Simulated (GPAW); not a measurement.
# Cu2O (Cuprite) (Pn-3m) in GPAW: settings compared

One crystal, Cu2O (Cuprite), is run at these levels: PBEsol, RPBE; tasks: relaxation of cell and atoms.

Everything below comes from runs of GPAW 26.7.0. Logs are shortened: lines on timing, memory, paths and dates and some standing lists are left out, and cuts for length are marked. The log counts tension as positive stress, the text compression.

## (1) The crystal as given

Symmetry: Pn-3m, No. 224, cubic system. The conventional cell has a = 4.260 Å, b = 4.260 Å, c = 4.260 Å, α = 90.00°, β = 90.00°, γ = 90.00°. Around Cu (site symmetry -3m) lie 2 O at 1.84 Å. Around O (site symmetry -43m) lie 4 Cu at 1.84 Å.

## (2) Relaxation of cell and atoms, PBEsol

The input, run.py:

```python
from ase.filters import FrechetCellFilter
from ase.io import read, write
from ase.optimize import LBFGS
from gpaw import GPAW, PW, setup_paths

setup_paths.insert(0, '.')

atoms = read('Cu2O.xyz')

calc = GPAW(mode=PW(800),
            xc='PBEsol',
            kpts={'size': (6, 6, 6), 'gamma': True},
            occupations={'name': 'fermi-dirac', 'width': 0.05},
            nbands=51,
            convergence={'density': 1e-05, 'forces': 0.0001},
            maxiter=150,
            txt='gpaw.txt')
atoms.calc = calc
opt = LBFGS(FrechetCellFilter(atoms), trajectory='relax.traj', logfile='-')
done = opt.run(fmax=0.02, steps=100)
calc.write('gs.gpw')
write('result.traj', atoms)
print('Converged:', done)
print('Cell:', atoms.cell.cellpar().round(4))
print('Volume:', round(atoms.get_volume(), 4))
print(atoms.get_scaled_positions().round(5))
```

The input, Cu2O.xyz:

```xyz
6
Lattice="4.2600000000 0.0000000000 0.0000000000 0.0000000000 4.2600000000 0.0000000000 0.0000000000 0.0000000000 4.2600000000" Properties=species:S:1:pos:R:3 pbc="T T T"
Cu     3.1950000000      1.0650000000      3.1950000000
Cu     3.1950000000      3.1950000000      1.0650000000
Cu     1.0650000000      3.1950000000      3.1950000000
Cu     1.0650000000      1.0650000000      1.0650000000
O      2.1300000000      2.1300000000      2.1300000000
O      0.0000000000      0.0000000000      0.0000000000
```

Potentials or basis: PAW data sets generated in the run's folder for this functional, pw.

On the command line:

```
> gpaw-setup -f PBEsol Cu O
> OMP_NUM_THREADS=1 python run.py
```

gpaw.txt:

```text
__  _  _
 | _ |_)|_||  |
 |__||  | ||/\| - 26.7.0

Input parameters:
  mode=PW(ecut=800.0),
  convergence={'density': 1e-05, 'forces': 0.0001},
  kpts=MonkhorstPack(size=(6, 6, 6), gamma=True),
  maxiter=150,
  nbands=51,
  occupations=Occupations(name='fermi-dirac', width=0.05),
  xc=XC(name='PBEsol')

Diagonalizing LCAO Hamiltonian
Converting LCAO to pw mode
    .---------.
   /|         |
  / | Cu      |
 *  |         |
 |  |  O CuCu |
 |  .---------.
 | /Cu       /
 |/         /
 O---------*

Atoms  # Å, Bohr magnetons
|   | symbol |        x |        y |        z |    initial magnetic moments |
|---|--------|----------|----------|----------|-----------------------------|
| 0 |     Cu | 3.195000 | 1.065000 | 3.195000 | ( 0.0000,  0.0000,  0.0000) |
| 1 |     Cu | 3.195000 | 3.195000 | 1.065000 | ( 0.0000,  0.0000,  0.0000) |
| 2 |     Cu | 1.065000 | 3.195000 | 3.195000 | ( 0.0000,  0.0000,  0.0000) |
| 3 |     Cu | 1.065000 | 1.065000 | 1.065000 | ( 0.0000,  0.0000,  0.0000) |
| 4 |      O | 2.130000 | 2.130000 | 2.130000 | ( 0.0000,  0.0000,  0.0000) |
| 5 |      O | 0.000000 | 0.000000 | 0.000000 | ( 0.0000,  0.0000,  0.0000) |

Unit cell  # Å
| periodic |        x |        y |        z |  lengths |    angles |
|----------|----------|----------|----------|----------|-----------|
|      yes | 4.260000 | 0.000000 | 0.000000 | 4.260000 | 90.000000 |
|      yes | 0.000000 | 4.260000 | 0.000000 | 4.260000 | 90.000000 |
|      yes | 0.000000 | 0.000000 | 4.260000 | 4.260000 | 90.000000 |

Number of symmetries: 24
Symmetry operations  # r_c * U_cc + t_c -> r_c
|    | kind |            matrix            |
|----|------|------------------------------|
|  0 |  E   |  1, 0, 0,  0, 1, 0,  0, 0, 1 |
|  1 |  σ   |  1, 0, 0,  0, 0, 1,  0, 1, 0 |
|  2 |  σ   |  1, 0, 0,  0, 0,-1,  0,-1, 0 |
|  3 |  C2  |  1, 0, 0,  0,-1, 0,  0, 0,-1 |
|  4 |  σ   |  0, 1, 0,  1, 0, 0,  0, 0, 1 |
|  5 |  C3  |  0, 1, 0,  0, 0, 1,  1, 0, 0 |
|  6 |  C3  |  0, 1, 0,  0, 0,-1, -1, 0, 0 |
|  7 |  S4  |  0, 1, 0, -1, 0, 0,  0, 0,-1 |
|  8 |  C3  |  0, 0, 1,  1, 0, 0,  0, 1, 0 |
|  9 |  σ   |  0, 0, 1,  0, 1, 0,  1, 0, 0 |
| 10 |  S4  |  0, 0, 1,  0,-1, 0, -1, 0, 0 |
| 11 |  C3  |  0, 0, 1, -1, 0, 0,  0,-1, 0 |
| 12 |  C3  |  0, 0,-1,  1, 0, 0,  0,-1, 0 |
| 13 |  σ   |  0, 0,-1,  0, 1, 0, -1, 0, 0 |
| 14 |  S4  |  0, 0,-1,  0,-1, 0,  1, 0, 0 |
| 15 |  C3  |  0, 0,-1, -1, 0, 0,  0, 1, 0 |
| 16 |  S4  |  0,-1, 0,  1, 0, 0,  0, 0,-1 |
| 17 |  C3  |  0,-1, 0,  0, 0, 1, -1, 0, 0 |
| 18 |  C3  |  0,-1, 0,  0, 0,-1,  1, 0, 0 |
| 19 |  σ   |  0,-1, 0, -1, 0, 0,  0, 0, 1 |
| 20 |  C2  | -1, 0, 0,  0, 1, 0,  0, 0,-1 |
| 21 |  S4  | -1, 0, 0,  0, 0, 1,  0,-1, 0 |
| 22 |  S4  | -1, 0, 0,  0, 0,-1,  0, 1, 0 |
| 23 |  C2  | -1, 0, 0,  0,-1, 0,  0, 0, 1 |
[... 168 lines left out ...]
Fermi level: 5.474
Eigenvalues  # (at kpt = [0.000, 0.000, 0.000])
| band index |      eig [eV] | occ [0-2] |
|------------|---------------|-----------|
|          0 |       -14.885 |     2.000 |
|        ... |               |           |
|         20 |         3.408 |     2.000 |
|         21 |         3.408 |     2.000 |
|         22 |         3.601 |     2.000 |
|         23 |         3.601 |     2.000 |
|         24 |         3.601 |     2.000 |
|         25 |         5.171 |     1.995 |
[... 8 lines left out ...]
|         34 |        14.446 |     0.000 |
|         35 |        14.446 |     0.000 |
|        ... |               |           |
|         50 |        28.388 |     0.000 |

Gap: 0.510 eV
Transition (v -> c):
  (s=0, k=0, n=27, [0.00, 0.00, 0.00]) -> (s=0, k=0, n=28, [0.00, 0.00, 0.00])
No difference between direct/indirect transitions

Stress tensor  # eV/Ang^3
|         x |         y |         z |
|-----------|-----------|-----------|
|  0.005310 | -0.000000 | -0.000000 |
| -0.000000 |  0.005310 |  0.000000 |
| -0.000000 |  0.000000 |  0.005310 |

Forces  # eV/Ang
|        x |        y |        z |
|----------|----------|----------|
| -0.00000 |  0.00000 | -0.00000 |  # Cu   0
| -0.00000 | -0.00000 |  0.00000 |  # Cu   1
|  0.00000 | -0.00000 | -0.00000 |  # Cu   2
|  0.00000 |  0.00000 |  0.00000 |  # Cu   3
|  0.00000 |  0.00000 |  0.00000 |  # O    4
|  0.00000 |  0.00000 |  0.00000 |  # O    5

Interpolating wave functions to new cell

            Cu
                Cu
              O  Cu
          Cu

       O

Atoms  # Å, Bohr magnetons
|   | symbol |        x |        y |        z |    initial magnetic moments |
|---|--------|----------|----------|----------|-----------------------------|
| 0 |     Cu | 3.194480 | 1.064827 | 3.194480 | ( 0.0000,  0.0000,  0.0000) |
| 1 |     Cu | 3.194480 | 3.194480 | 1.064827 | ( 0.0000,  0.0000,  0.0000) |
| 2 |     Cu | 1.064827 | 3.194480 | 3.194480 | ( 0.0000,  0.0000,  0.0000) |
| 3 |     Cu | 1.064827 | 1.064827 | 1.064827 | ( 0.0000,  0.0000,  0.0000) |
| 4 |      O | 2.129653 | 2.129653 | 2.129653 | ( 0.0000,  0.0000,  0.0000) |
| 5 |      O | 0.000000 | 0.000000 | 0.000000 | ( 0.0000,  0.0000,  0.0000) |

Unit cell  # Å
| periodic |        x |         y |         z |  lengths |    angles |
|----------|----------|-----------|-----------|----------|-----------|
|      yes | 4.259306 |  0.000000 |  0.000000 | 4.259306 | 90.000000 |
|      yes | 0.000000 |  4.259306 | -0.000000 | 4.259306 | 90.000000 |
|      yes | 0.000000 | -0.000000 |  4.259306 | 4.259306 | 90.000000 |

Number of symmetries: 24
Symmetry operations  # r_c * U_cc + t_c -> r_c
|    | kind |            matrix            |
|----|------|------------------------------|
|  0 |  E   |  1, 0, 0,  0, 1, 0,  0, 0, 1 |
|  1 |  σ   |  1, 0, 0,  0, 0, 1,  0, 1, 0 |
|  2 |  σ   |  1, 0, 0,  0, 0,-1,  0,-1, 0 |
|  3 |  C2  |  1, 0, 0,  0,-1, 0,  0, 0,-1 |
|  4 |  σ   |  0, 1, 0,  1, 0, 0,  0, 0, 1 |
|  5 |  C3  |  0, 1, 0,  0, 0, 1,  1, 0, 0 |
|  6 |  C3  |  0, 1, 0,  0, 0,-1, -1, 0, 0 |
|  7 |  S4  |  0, 1, 0, -1, 0, 0,  0, 0,-1 |
|  8 |  C3  |  0, 0, 1,  1, 0, 0,  0, 1, 0 |
|  9 |  σ   |  0, 0, 1,  0, 1, 0,  1, 0, 0 |
| 10 |  S4  |  0, 0, 1,  0,-1, 0, -1, 0, 0 |
| 11 |  C3  |  0, 0, 1, -1, 0, 0,  0,-1, 0 |
| 12 |  C3  |  0, 0,-1,  1, 0, 0,  0,-1, 0 |
| 13 |  σ   |  0, 0,-1,  0, 1, 0, -1, 0, 0 |
| 14 |  S4  |  0, 0,-1,  0,-1, 0,  1, 0, 0 |
| 15 |  C3  |  0, 0,-1, -1, 0, 0,  0, 1, 0 |
| 16 |  S4  |  0,-1, 0,  1, 0, 0,  0, 0,-1 |
| 17 |  C3  |  0,-1, 0,  0, 0, 1, -1, 0, 0 |
| 18 |  C3  |  0,-1, 0,  0, 0,-1,  1, 0, 0 |
| 19 |  σ   |  0,-1, 0, -1, 0, 0,  0, 0, 1 |
| 20 |  C2  | -1, 0, 0,  0, 1, 0,  0, 0,-1 |
| 21 |  S4  | -1, 0, 0,  0, 0, 1,  0,-1, 0 |
| 22 |  S4  | -1, 0, 0,  0, 0,-1,  0, 1, 0 |
| 23 |  C2  | -1, 0, 0,  0,-1, 0,  0, 0, 1 |
[... 188 lines left out ...]
Gap: 0.511 eV
Transition (v -> c):
  (s=0, k=0, n=27, [0.00, 0.00, 0.00]) -> (s=0, k=0, n=28, [0.00, 0.00, 0.00])
No difference between direct/indirect transitions

Stress tensor  # eV/Ang^3
|        x |        y |        z |
|----------|----------|----------|
| 0.004934 | 0.000000 | 0.000000 |
| 0.000000 | 0.004934 | 0.000000 |
| 0.000000 | 0.000000 | 0.004934 |

Forces  # eV/Ang
|        x |        y |        z |
|----------|----------|----------|
|  0.00000 | -0.00000 |  0.00000 |  # Cu   0
|  0.00000 |  0.00000 | -0.00000 |  # Cu   1
| -0.00000 |  0.00000 |  0.00000 |  # Cu   2
| -0.00000 | -0.00000 | -0.00000 |  # Cu   3
|  0.00000 |  0.00000 |  0.00000 |  # O    4
| -0.00000 | -0.00000 | -0.00000 |  # O    5

Interpolating wave functions to new cell

            Cu
                Cu
              O  Cu
          Cu

       O

Atoms  # Å, Bohr magnetons
|   | symbol |         x |         y |         z |    initial magnetic moments |
|---|--------|-----------|-----------|-----------|-----------------------------|
| 0 |     Cu |  3.187703 |  1.062567 |  3.187703 | ( 0.0000,  0.0000,  0.0000) |
| 1 |     Cu |  3.187703 |  3.187703 |  1.062567 | ( 0.0000,  0.0000,  0.0000) |
| 2 |     Cu |  1.062567 |  3.187703 |  3.187703 | ( 0.0000,  0.0000,  0.0000) |
| 3 |     Cu |  1.062567 |  1.062567 |  1.062567 | ( 0.0000,  0.0000,  0.0000) |
| 4 |      O |  2.125135 |  2.125135 |  2.125135 | ( 0.0000,  0.0000,  0.0000) |
| 5 |      O | -0.000000 | -0.000000 | -0.000000 | ( 0.0000,  0.0000,  0.0000) |

Unit cell  # Å
| periodic |        x |        y |        z |  lengths |    angles |
|----------|----------|----------|----------|----------|-----------|
|      yes | 4.250270 | 0.000000 | 0.000000 | 4.250270 | 90.000000 |
|      yes | 0.000000 | 4.250270 | 0.000000 | 4.250270 | 90.000000 |
|      yes | 0.000000 | 0.000000 | 4.250270 | 4.250270 | 90.000000 |

Number of symmetries: 24
Symmetry operations  # r_c * U_cc + t_c -> r_c
|    | kind |            matrix            |
|----|------|------------------------------|
|  0 |  E   |  1, 0, 0,  0, 1, 0,  0, 0, 1 |
|  1 |  σ   |  1, 0, 0,  0, 0, 1,  0, 1, 0 |
|  2 |  σ   |  1, 0, 0,  0, 0,-1,  0,-1, 0 |
|  3 |  C2  |  1, 0, 0,  0,-1, 0,  0, 0,-1 |
|  4 |  σ   |  0, 1, 0,  1, 0, 0,  0, 0, 1 |
|  5 |  C3  |  0, 1, 0,  0, 0, 1,  1, 0, 0 |
|  6 |  C3  |  0, 1, 0,  0, 0,-1, -1, 0, 0 |
|  7 |  S4  |  0, 1, 0, -1, 0, 0,  0, 0,-1 |
|  8 |  C3  |  0, 0, 1,  1, 0, 0,  0, 1, 0 |
|  9 |  σ   |  0, 0, 1,  0, 1, 0,  1, 0, 0 |
| 10 |  S4  |  0, 0, 1,  0,-1, 0, -1, 0, 0 |
| 11 |  C3  |  0, 0, 1, -1, 0, 0,  0,-1, 0 |
| 12 |  C3  |  0, 0,-1,  1, 0, 0,  0,-1, 0 |
| 13 |  σ   |  0, 0,-1,  0, 1, 0, -1, 0, 0 |
| 14 |  S4  |  0, 0,-1,  0,-1, 0,  1, 0, 0 |
| 15 |  C3  |  0, 0,-1, -1, 0, 0,  0, 1, 0 |
| 16 |  S4  |  0,-1, 0,  1, 0, 0,  0, 0,-1 |
| 17 |  C3  |  0,-1, 0,  0, 0, 1, -1, 0, 0 |
| 18 |  C3  |  0,-1, 0,  0, 0,-1,  1, 0, 0 |
| 19 |  σ   |  0,-1, 0, -1, 0, 0,  0, 0, 1 |
| 20 |  C2  | -1, 0, 0,  0, 1, 0,  0, 0,-1 |
| 21 |  S4  | -1, 0, 0,  0, 0, 1,  0,-1, 0 |
| 22 |  S4  | -1, 0, 0,  0, 0,-1,  0, 1, 0 |
| 23 |  C2  | -1, 0, 0,  0,-1, 0,  0, 0, 1 |
[... 165 lines left out ...]
Fermi level: 5.563
Eigenvalues  # (at kpt = [0.000, 0.000, 0.000])
| band index |      eig [eV] | occ [0-2] |
|------------|---------------|-----------|
|          0 |       -14.861 |     2.000 |
|        ... |               |           |
|         20 |         3.470 |     2.000 |
|         21 |         3.470 |     2.000 |
|         22 |         3.666 |     2.000 |
|         23 |         3.666 |     2.000 |
|         24 |         3.666 |     2.000 |
|         25 |         5.253 |     1.996 |
[... 8 lines left out ...]
|         34 |        14.548 |     0.000 |
|         35 |        14.548 |     0.000 |
|        ... |               |           |
|         50 |        28.552 |     0.000 |

Gap: 0.526 eV
Transition (v -> c):
  (s=0, k=0, n=27, [0.00, 0.00, 0.00]) -> (s=0, k=0, n=28, [0.00, 0.00, 0.00])
No difference between direct/indirect transitions

Stress tensor  # eV/Ang^3
|         x |         y |         z |
|-----------|-----------|-----------|
| -0.000153 |  0.000000 |  0.000000 |
|  0.000000 | -0.000153 |  0.000000 |
|  0.000000 |  0.000000 | -0.000153 |

Forces  # eV/Ang
|        x |        y |        z |
|----------|----------|----------|
| -0.00001 |  0.00001 | -0.00001 |  # Cu   0
| -0.00001 | -0.00001 |  0.00001 |  # Cu   1
|  0.00001 | -0.00001 | -0.00001 |  # Cu   2
|  0.00001 |  0.00001 |  0.00001 |  # Cu   3
| -0.00000 |  0.00000 |  0.00000 |  # O    4
| -0.00000 |  0.00000 |  0.00000 |  # O    5

# Writing to gs.gpw (mode='')
```

Wall time 4 min (1 thread of Arm Neoverse V1, shared host); peak memory 0.37 GiB.

What came out:

```yaml
Free_energy: -29.9951 eV
Relaxed_volume: 12.80 Å³/atom
Relaxed_cell: a = 4.250 Å, b = 4.250 Å, c = 4.250 Å, α = 90.00°, β = 90.00°, γ = 90.00°
Space_group_after_relaxing_to_0.05_Å: Pn-3m (No. 224)
Energy_gained_by_relaxing: -0.2 meV/atom
Ionic_steps: 3
Pressure_after_relaxing: 0.0 GPa
Band_gap_on_the_k_mesh: 0.53 eV, direct
```

The path:
```tsv
step	energy change (eV)	largest force (eV/Å)	pressure (GPa)	volume (Å³)
1	0.0000	0.0000	-0.85	77.31
2	0.0001	0.0000	-0.79	77.27
3	0.0012	0.0000	0.02	76.78
```

Final structure:
```yaml
crystal:
  lattice:
    - [4.25027, 0.00000, 0.00000]
    - [0.00000, 4.25027, 0.00000]
    - [0.00000, 0.00000, 4.25027]
  atoms:
    - { symbol: Cu, position: [0.75000, 0.25000, 0.75000] }
    - { symbol: Cu, position: [0.75000, 0.75000, 0.25000] }
    - { symbol: Cu, position: [0.25000, 0.75000, 0.75000] }
    - { symbol: Cu, position: [0.25000, 0.25000, 0.25000] }
    - { symbol: O, position: [0.50000, 0.50000, 0.50000] }
    - { symbol: O, position: [0.00000, 0.00000, 0.00000] }
```

Caveat: with these Cu and Au data sets, volumes or pressures lay over 1.5 % or 2 GPa off other programs in two to four cells of ten; the real-space grid changes only in steps as the cell moves. A k mesh can miss the band edges.

(Part 1 of 2 ends here.)
